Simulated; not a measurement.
**Relaxing Zn11Co2**

Computed with DFT PBE, scalar-relativistic, plane waves, PAW. Cutoff 420 eV, Γ-centred k mesh, Gaussian smearing, no spin polarisation in the final step.

The start is a database structure of Zn11Co2, space group I-43m (No. 217).

```
Zn Co
1.0
    -4.41370    4.41370    4.41370
     4.41370   -4.41370    4.41370
     4.41370    4.41370   -4.41370
Zn Co
22 4
Direct
  0.00000 0.64568 0.64568
  0.35432 0.35432 0.00000
  0.64568 0.00000 0.64568
  0.64568 0.64568 0.00000
  0.35432 0.00000 0.35432
  0.00000 0.35432 0.35432
  0.79328 0.79328 0.79328
  0.20672 0.00000 0.00000
  0.00000 0.20672 0.00000
  0.00000 0.00000 0.20672
  0.25752 0.25752 0.60972
  0.74248 0.00000 0.35220
  0.00000 0.74248 0.35220
  0.74248 0.35220 0.00000
  0.25752 0.60972 0.25752
  0.00000 0.35220 0.74248
  0.35220 0.74248 0.00000
  0.35220 0.00000 0.74248
  0.60972 0.25752 0.25752
  0.64780 0.64780 0.39028
  0.64780 0.39028 0.64780
  0.39028 0.64780 0.64780
  0.00000 0.00000 0.65621
  0.00000 0.65621 0.00000
  0.65621 0.00000 0.00000
  0.34379 0.34379 0.34379
```

Steps on the 4×4×4 mesh (26 atoms). 4 of 4 steps are shown, and the free energy counts from the last. Trial steps that were taken back and renewals of the plane-wave basis can be among the rows.

```
step  ΔF (meV/atom) V (Å³/atom) P (GPa) largest force component (eV/Å)
   1            8.1        13.23     4.83                           0.038
   2            1.3        13.59     1.60                           0.028
   3            0.5        13.78     0.12                           0.009
   4            0.0        13.78     0.13                           0.008
```

A final relaxation ran on a 6×6×6 mesh. The relaxed crystal, I-43m (No. 217):

Space group I-43m (No. 217). a = 8.950 Å, b = 8.950 Å, c = 8.950 Å, α = 90.00°, β = 90.00°, γ = 90.00°
| atom | site | symmetry | x | y | z |
| --- | --- | --- | --- | --- | --- |
| Zn | 12e | 2.mm | 0.6457 | 0.0000 | 0.0000 |
| Zn | 8c | .3m | 0.3968 | 0.3968 | 0.3968 |
| Zn | 24g | ..m | 0.3046 | 0.3046 | 0.9518 |
| Co | 8c | .3m | 0.3286 | 0.3286 | 0.6714 |

| Quantity | Value |
| --- | --- |
| Volume per atom | 13.79 Å³ |
| Density | 7.75 g/cm³ |
| Energy over the elements | -0.08 eV/atom |
| Gap on the 6×6×6 mesh | 0 eV (a metal) |

The zero of energy is the elements' standard structures at the same level; no fitted shifts are applied.

The final run used a 6×6×6 mesh on its 26-atom cell and 0.10 eV smearing. The k mesh leaves about 4 meV/atom of noise in metals.

Symmetry constrained the relaxation, so the result can be a saddle point.

Cost: 3 runs of about 55 core-minutes in all, on Arm Neoverse V2 (shared hosts).